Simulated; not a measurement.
HgPt across functionals

```
Hg Pt
1.0
     3.02366    0.00000    0.00000
     0.00000    3.02366    0.00000
     0.00000    0.00000    3.98766
Hg Pt
1 1
Direct
  0.00000 0.00000 0.00000
  0.50000 0.50000 0.50000
```

Atoms are numbered in the order listed.

Structure from Materials Project entry mp-623 (possibly hypothetical), not relaxed further.

No spin–orbit coupling, which matters for the heavy atoms here.

One fixed cell is solved with several functionals by LAPW (all electrons), scalar-relativistically. A positive pressure means that the functional wants a larger cell.

The runs use a Γ-centred 12×12×9 k mesh, Fermi–Dirac smearing of 0.05 eV, basis error target 1 meV/atom, no spin polarisation.

```tsv
setting	P (GPa)	lowest level at Γ above −25 eV, from the valence-band top or, without a gap, the Fermi level (eV)
PBE	-1.35	-9.83
LDA	-13.15	-9.89
PBEsol	-9.12	-9.87
r²SCAN	-5.25	-10.09
```

Cost: 4 timed runs behind this (inputs of 2 atoms) took 43 s to 2.3 min of wall time each, on one thread of Arm Neoverse N1 or Intel Xeon 6975P-C (Granite Rapids). The hosts were shared, so the times are rough. The program was a development build.
